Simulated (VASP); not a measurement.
A run of VASP 6.6.1:

The input run.py:

```python
from ase.calculators.vasp import Vasp
from ase.dft.dos import DOS
from ase.io import read

atoms = read('TaC.cif')
calc = Vasp(
    directory='calc',
    xc='pbe',
    pp='PBE',
    setups={'base': 'minimal', 'Ta': '_pv', 'C': '_s'},
    prec='Accurate',
    encut=400,
    ediff=1e-06,
    ismear=0,
    sigma=0.05,
    lreal=False,
    lasph=True,
    nelm=60,
    algo='Normal',
    isif=2,
    lwave=False,
    lcharg=False,
    lmaxmix=4,
    lorbit=11,
    kpts=[10, 10, 10],
    gamma=True,
)
atoms.calc = calc

print('energy (eV):', atoms.get_potential_energy())
print('free energy (eV):', atoms.get_potential_energy(force_consistent=True))
print('forces (eV/A):')
print(atoms.get_forces())
print('stress (eV/A^3, Voigt):', atoms.get_stress())
print('Fermi level (eV):', calc.get_fermi_level())
dos = DOS(calc, width=0.2, window=(-10, 10), npts=201)
print('E - E_F (eV), DOS (1/eV)')
for e, g in zip(dos.get_energies(), dos.get_dos()):
    print(f'{e:8.3f} {g:10.4f}')
```

The input TaC.cif:

```cif
data_TaC
_cell_length_a 3.14379675
_cell_length_b 3.14379675
_cell_length_c 3.14379675
_cell_angle_alpha 60.00000000
_cell_angle_beta 60.00000000
_cell_angle_gamma 60.00000000
_space_group_name_H-M_alt 'P1'
_space_group_name_Hall 'P 1'
_space_group_IT_number 1
loop_
_space_group_symop_operation_xyz
'x,y,z'
loop_
_atom_site_label
_atom_site_type_symbol
_atom_site_symmetry_multiplicity
_atom_site_Wyckoff_symbol
_atom_site_fract_x
_atom_site_fract_y
_atom_site_fract_z
_atom_site_occupancy
Ta1 Ta 1 a 0.0000000000 0.0000000000 0.0000000000 1
C1 C 1 a 0.5000000000 0.5000000000 0.5000000000 1
```

Potentials or basis: VASP PAW PBE potentials, release 64 (Ta_pv, C_s).

Command:

```sh
$ python run.py
```

Hardware: 1 thread of AMD EPYC 7571, on a shared host.

Estimate the wall time of this run.

It took 30 s on 1 thread of AMD EPYC 7571 (shared host), peak memory 0.11 GiB. Counts: scf iterations 13, k points 47.
